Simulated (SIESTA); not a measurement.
The system is CuO (Tenorite).

```
Cu O
1.0
     2.34185   -1.71130    0.00000
     2.34185    1.71130    0.00000
    -0.85003    0.00000    5.05787
Cu O
2 2
Direct
  0.50000 0.00000 0.50000
  0.00000 0.50000 0.00000
  0.41840 0.58160 0.75000
  0.58160 0.41840 0.25000
```

Base run:

- Program: SIESTA 5.4.2
- Functional: BLYP
- Potentials or basis: PseudoDojo 0.4 standard (PBE files)
- Basis: DZP (energy shift 0.003 Ry; two zetas on semicore shells)
- Grid cutoff: 800 Ry
- Energy shift: 0.003 Ry
- k mesh: 10 × 10 × 5
- Occupations: fermi-dirac, width 0.05 eV
- Spin: no spin polarisation

Its results: band gap on the k mesh none (metal or under the smearing width); pressure 13.6 GPa; largest force 0.076 eV/Å.

After a change of settings the same cell gave: band gap on the k mesh none (metal or under the smearing width); pressure 12.5 GPa; largest force 0.007 eV/Å. Which change was it?
A. functional from BLYP to RPBE
B. functional from BLYP to WC; potentials or basis from PseudoDojo 0.4 standard (PBE files) to PseudoDojo 0.4 standard (PBEsol files)
C. functional from BLYP to PBE; basis from DZP (energy shift 0.003 Ry; two zetas on semicore shells) to DZ (energy shift 0.003 Ry; two zetas on semicore shells)
D. functional from BLYP to AM05; potentials or basis from PseudoDojo 0.4 standard (PBE files) to PseudoDojo 0.4 standard (PBEsol files)

A.

Caveats: short orbitals over semicore shells can move pressures by several GPa; the potentials were made for another functional, which shifts forces and pressure; the basis of atomic orbitals isn't converged, which shifts pressures, moduli and gaps; the run has no spin polarisation; semilocal functionals often make such compounds metallic where correlation or magnetic order opens a gap, which also shifts bond lengths.

Timing: 10 timed runs behind this (inputs of 4 atoms) needed 22 to 60 s of wall time each (median 56 s), on one thread of Arm Neoverse V2 or Intel Xeon Platinum 8488C (Sapphire Rapids). Among them: PBE band structure, 22 s; PBEsol single point, 54 s; WC single point, 56 s; PBE single point, 57 s; RPBE single point, 59 s; BLYP single point, 60 s. Launch command of the longest: `siesta < CuO.fdf > CuO.out 2>&1`. This isn't a like-for-like benchmark. The hosts were shared with other jobs, which can slow a run.
